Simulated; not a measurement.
Crystal: ScIn3.

```
In Sc
1.0
     4.46000    0.00000    0.00000
     0.00000    4.46000    0.00000
     0.00000    0.00000    4.46000
In Sc
3 1
Direct
  0.50000 0.50000 0.00000
  0.50000 0.00000 0.50000
  0.00000 0.50000 0.50000
  0.00000 0.00000 0.00000
```

- Program: an electronic-structure code
- Task: relaxation of cell and atoms
- Functional: r2SCAN
- Potentials or basis: built-in PAW
- Cutoff: 500 eV (not typed: the program's choice for these potentials)
- k mesh: 6 × 6 × 6
- Occupations: fermi-dirac, width 0.05 eV
- Spin: no spin polarisation

At the start: volume 22.18 Å³/atom.

Where does the relaxation end?

It ends after 4 steps and the volume is 22.71 Å³/atom (+2.4 %); space group Pm-3m (No. 221, to 0.05 Å).

The path:
```
step  energy change (eV)  largest force (eV/Å)  volume (Å³)
   1              0.0000                0.0000        88.72
   2             -0.0050                0.0000        92.23
   3             -0.0099                0.0000        90.86
   4             -0.0104                0.0000        90.86
```

Final structure:
```xyz
4
Lattice="4.4956 0.0000 0.0000 0.0000 4.4956 0.0000 0.0000 0.0000 4.4956" Properties=species:S:1:pos:R:3 pbc="T T T"
In    2.2478    2.2478    0.0000
In    2.2478    0.0000    2.2478
In    0.0000    2.2478    2.2478
Sc    0.0000    0.0000    0.0000
```

Caveat: the plane-wave basis is chosen anew once the cell has moved, so the energies of steps on either side of that aren't comparable; the PAW data sets come from PBE, with cores solved anew for the run's functional, which leaves a small shift of forces and pressure.

Timing: the r2SCAN cell relaxation behind this (4 atoms in its input) needed 21 s (wall time) on 2 threads of Arm Neoverse V1, with a peak memory of 0.61 GiB. The command was `dft run input.yaml --threads 2 --pin off --max-ram 5632MiB --backend cpu --events-out ev --progress --plain --runs-dir out`. The host was shared, and the program was a development build.
